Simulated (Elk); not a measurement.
InRh: computed DOS

```
In Rh
1.0
     3.20968    0.00000    0.00000
     0.00000    3.20968    0.00000
     0.00000    0.00000    3.20968
In Rh
1 1
Direct
  0.00000 0.00000 0.00000
  0.50000 0.50000 0.50000
```

Structure from Materials Project entry mp-899 (possibly hypothetical), not relaxed further.

Spin–orbit coupling is left out, though it moves levels of the heavy atoms by tenths of an eV or more.

These are results of DFT, PBE, all-electron APW+lo, Dirac cores, scalar-relativistic bands (Elk 11.2.3 with local patches), not measurements.

The runs use a Γ-centred 9×9×9 k mesh, Fermi–Dirac smearing of 0.0544 eV, R·Kmax = 8 on the mean sphere radius, lmax = 10, no spin polarisation; no run of a second program bears this one out, and levels, gaps and moments can depend on Elk's basis and start.

States per eV and cell, averaged over 0.4 eV, from -9.8 to 5.9 eV, with energies (bin centres) from the Fermi level; empty bins are left out. The partial columns, the largest 3 alone, are parts inside the muffin-tin spheres by angular momentum, or the part between the spheres (interstitial), summed over atoms of an element.

```
E (eV)  total  Rh d  interstitial  In p
  -9.7   0.15  0.00          0.07  0.00
  -9.3   0.19  0.00          0.10  0.00
  -8.9   0.23  0.00          0.11  0.01
  -8.5   0.28  0.00          0.14  0.01
  -8.1   0.33  0.01          0.16  0.01
  -7.7   0.39  0.02          0.18  0.02
  -7.4   0.51  0.03          0.23  0.02
  -7.0   0.75  0.08          0.32  0.03
  -6.6   0.87  0.15          0.35  0.03
  -6.2   0.75  0.20          0.27  0.02
  -5.8   0.39  0.13          0.14  0.02
  -5.4   0.32  0.09          0.12  0.03
  -5.0   0.36  0.09          0.15  0.05
  -4.7   0.63  0.22          0.25  0.08
  -4.3   1.51  0.63          0.53  0.20
  -3.9   2.02  0.94          0.66  0.23
  -3.5   2.41  1.48          0.64  0.16
  -3.1   2.70  1.78          0.66  0.14
  -2.7   2.28  1.56          0.50  0.12
  -2.3   3.42  2.56          0.61  0.13
  -2.0   3.27  2.63          0.45  0.07
  -1.6   3.89  3.24          0.46  0.04
  -1.2   1.89  1.51          0.25  0.03
  -0.8   0.67  0.50          0.11  0.02
  -0.4   0.39  0.26          0.08  0.02
   0.0   0.92  0.63          0.15  0.06
   0.4   1.20  0.75          0.22  0.08
   0.7   0.97  0.50          0.22  0.08
   1.1   0.71  0.33          0.18  0.08
   1.5   0.59  0.23          0.16  0.07
   1.9   0.48  0.16          0.15  0.07
   2.3   0.44  0.13          0.14  0.06
   2.7   0.55  0.15          0.17  0.07
   3.1   0.74  0.23          0.19  0.07
   3.4   0.82  0.25          0.21  0.08
   3.8   0.83  0.20          0.25  0.09
   4.2   0.89  0.18          0.30  0.10
   4.6   0.91  0.17          0.32  0.12
   5.0   0.87  0.16          0.32  0.14
   5.4   0.81  0.14          0.30  0.14
   5.8   0.77  0.13          0.29  0.14
```

(1) Which of the resolved shells contributes most within 0.3 eV of the Fermi level?

(2) Where is the centre of the filled Rh d states between -15 eV and the top of the filled states?

Answers

(1) Rh d, with 67 % of all states there; In p follows with 6 %.

(2) -2.54 eV from the Fermi level.

Timing: the Elk run behind this (2 atoms in its input) took 42 s on one thread of Intel Xeon 6975P-C (Granite Rapids). Launch command: `OMP_NUM_THREADS=1 elk`. The host was shared with other jobs, which can slow a run.
